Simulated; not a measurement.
The system is Fe3Ge.

```
CELL_PARAMETERS angstrom
3.66050 0.00000 0.00000
0.00000 3.66050 0.00000
0.00000 0.00000 3.66050
ATOMIC_POSITIONS crystal
Ge 0.00000 0.00000 0.00000
Fe 0.50000 0.00000 0.50000
Fe 0.50000 0.50000 0.00000
Fe 0.00000 0.50000 0.50000
```

The cell comes from a database or a generator and needn't be the stable form of this composition.

Base run:

| Property | Result |
| --- | --- |
| Program | unnamed code |
| Functional | PBEsol |
| Potentials or basis | all-electron LAPW, scalar-relativistic |
| Cutoff | 258 eV (chosen from the basis error) |
| Basis error allowed | 0.002 eV/atom |
| k mesh | 7 × 7 × 7 |
| Occupations | fermi-dirac, width 0.05 eV |
| Spin | collinear spin, ferromagnetic start |
| Starting moments | [0.0, 3.0, 3.0, 3.0] μB |

Its results: pressure -11.6 GPa; net moment 6.41 μB per cell; site moments Ge -0.15; Fe +2.22 μB.

Task: The run is repeated on the same cell with these changes: functional from PBEsol to r2SCAN. What comes out?

Result: Pressure 1.3 GPa; net moment 7.92 μB per cell; site moments Ge -0.16; Fe +2.76 μB.

Wall times with 4 atoms in the input: PBEsol band structure, 19 s; r2SCAN band structure, 31 s. They ran on 4 threads of Arm Neoverse V1. This isn't a like-for-like benchmark. The hosts were shared, so the times are rough. The program was a development build.
